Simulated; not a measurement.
ZnSnSb2: how the k-point mesh moves the results

The calculation used DFT PBE, scalar-relativistic, plane waves, PAW.

```
Zn Sn Sb
1.0
     4.48564    0.00000    0.00000
     0.00000    4.48564    0.00000
     0.00000    0.00000    6.27554
Zn Sn Sb
1 1 2
Direct
  0.00000 0.00000 0.00000
  0.50000 0.50000 0.50000
  0.00000 0.50000 0.22240
  0.50000 0.00000 0.77760
```

```
plane-wave cutoff : 420 eV
occupation rule   : Gaussian smearing, 0.1 eV
spin treatment    : unpolarised
```

The atoms stay fixed while the k-point mesh is varied. ΔE is the energy extrapolated to zero smearing, less that of the reference run (10×10×8). The cell isn't necessarily relaxed at this level. The meshes are Γ-centred. Spin–orbit coupling is left out. Pressure is positive in compression.

Problem. Tried: 1×1×1, 2×2×1, 2×2×2, 4×4×2, 4×4×4, 6×6×4, 8×8×6, 10×10×6, 10×10×8. From which k-point mesh on does the energy per atom stay within 100, 10 and 1 meV of the reference?

Solution. 4×4×2 for 100 meV, 6×6×4 for 10 meV, 8×8×6 for 1 meV. The reference itself isn't shown to be converged. At 6×6×4, where the energy is within 10 meV, force components already agree to within 0.003 eV/Å, where the largest force is 0.058 eV/Å.

| mesh | ΔE (meV/atom) | P (GPa) | largest change of a force component (eV/Å) | irreducible points |
| --- | --- | --- | --- | --- |
| 1×1×1 | 2953 | 26.55 | 1.470 | 1 |
| 2×2×1 | 367 | 5.68 | 0.200 | 3 |
| 2×2×2 | 354 | 4.93 | 0.113 | 6 |
| 4×4×2 | 20.2 | 2.06 | 0.034 | 12 |
| 4×4×4 | 23.6 | 1.82 | 0.004 | 18 |
| 6×6×4 | 1.98 | 1.61 | 0.003 | 30 |
| 8×8×6 | 0.22 | 1.55 | 0.001 | 60 |
| 10×10×6 | -0.18 | 1.54 | 0.001 | 84 |
| 10×10×8 | 0.00 | 1.54 | 0.000 | 105 |

Run times: 9 timed runs behind this (PBE single point; inputs of 4 atoms) took 0.9 to 33 s of wall time each (median 4.1 s), on 2 threads (processor not recorded). The program was a development build.
